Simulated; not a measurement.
A series in volume scale on In

Results calculated with an electronic-structure code, not measured. Free energy against uniform scaling of the volume at fixed shape and fractions; periodic cell, basis, potentials, k mesh and filling as listed.

The cell before it is scaled or strained (space group Im-3m, No. 229):
```
In
1.0
     -1.8825     1.8825     1.8825
      1.8825    -1.8825     1.8825
      1.8825     1.8825    -1.8825
In
1
Direct
  0.00000 0.00000 0.00000
```

Settings of every row: functional PBE; dispersion none; potentials PAW; wave cutoff 450 eV; density cutoff 1800 eV; k mesh 9x9x9; k shift 0x0x0; occupations fermi dirac; smearing width 0.1 eV; spin none.

Limits: coarse k mesh, up to 40 meV an atom off; the cell comes from a prototype or a list of computed structures and needn't be the stable phase.

| row | volume scale | V (Å³/atom) | pressure (GPa) | energy above lowest point (meV/atom) |
| --- | --- | --- | --- | --- |
| 1 | 0.92 | 24.55 | 6.1 | 57.1 |
| 2 | 0.9467 | 25.263 | 4.44 | 33.8 |
| 3 | 0.9733 | 25.972 | 3.01 | 17.4 |
| 4 | 1 | 26.685 | 1.79 | 6.8 |
| 5 | 1.0267 | 27.397 | 0.74 | 1.2 |
| 6 | 1.0533 | 28.107 | ? | ? |
| 7 | 1.08 | 28.82 | -0.95 | 2.5 |

Question: what pressure should row 6 give?

Worked fit of pressure. Take u = (V_r/V)^(2/3) − 1 with V_r = 26.328 Å³ an atom, which is twice the finite (Eulerian) strain; such expansions in the strain, on which the Birch-Murnaghan equation of state is built, carry the rest volume and the bulk modulus. The shown rows have u = 0.04772, 0.02791, 0.00912, -0.00894, -0.02618, -0.05851. Least squares give pressure = 2.38 + 67.81 × u + 201.2 × u² + 254 × u³ GPa; a parabola predicts inner rows, each left out in turn, worse (root mean square 0.014 against 0.0081 GPa). The rows lie off it by 0.00, 0.01, -0.01, 0.00, 0.00, 0.00. The pressure vanishes at u = -0.0395, or V = 27.97 Å³ an atom, and there the bulk modulus at fixed shape and fractions is B = −V dP/dV = (2/3)(1 + u) dP/du = 34 GPa. The withheld row has u = -0.04265, so the fit gives 2.38 + 67.81 × (-0.04265) + 201.2 × (-0.04265)² + 254 × (-0.04265)³ = -0.17 GPa.

The calculation gave -0.17 GPa. The fit meets it to the printed digit.

The other values of row 6: energy above lowest point 0 meV/atom.

Timing: 7 timed runs behind this took 0.68 to 0.8 s of wall time each (median 0.68 s), on one thread of Arm Neoverse V1. The hosts were shared, and the program was a development build.
